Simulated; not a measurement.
Theory: DFT PBE, scalar-relativistic, plane waves, PAW. All cells share a 420 eV cutoff and Γ-centred k meshes spaced at most 0.3 Å⁻¹ (0.19 for metals, 2π included).

Temperature and zero-point effects are left out. The comparison covers the computed candidates alone. The k mesh leaves about 4 meV/atom of noise in metals. No run is spin-polarised.

4 distinct structures were compared, and 3 of them are shown here.

Task: Which of these relaxed structures of Ag3O is the lowest in energy?
A.

```
Ag O
1.0
    -2.02293    2.02293    3.82505
     2.02293   -2.02293    3.82505
     2.02293    2.02293   -3.82505
Ag O
3 1
Direct
  0.50000 0.50000 0.00000
  0.25000 0.75000 0.50000
  0.75000 0.25000 0.50000
  0.00000 0.00000 0.00000
```

B.

```
Ag O
1.0
     5.37418    0.00000    0.00000
    -2.68709    4.65417    0.00000
     0.00000    0.00000    5.04620
Ag O
6 2
Direct
  0.31234 0.00000 0.21987
  0.00000 0.31234 0.21987
  0.68766 0.68766 0.21987
  0.00000 0.68766 0.78013
  0.68766 0.00000 0.78013
  0.31234 0.31234 0.78013
  0.33333 0.66667 0.50000
  0.66667 0.33333 0.50000
```

C.

```
Ag O
1.0
     4.48223    0.00000    0.00000
     0.00000    4.48223    0.00000
     0.00000    0.00000    4.48223
Ag O
3 1
Direct
  0.50000 0.00000 0.00000
  0.00000 0.50000 0.00000
  0.00000 0.00000 0.50000
  0.00000 0.00000 0.00000
```

Result: B. The P-31m (No. 162) one; the nearest of the others lies 245 meV/atom higher.

Wall time of the runs, where recorded: PBE cell relaxation (5 runs), 13 s to 3.9 min each; PBE relaxation (2 atoms), 87 s. They ran on one thread of Intel Xeon 6975P-C (Granite Rapids) or Intel Xeon Platinum 8375C (Ice Lake), where recorded. Each time covers all that its run computed. Some hosts were shared, and the program was a development build.
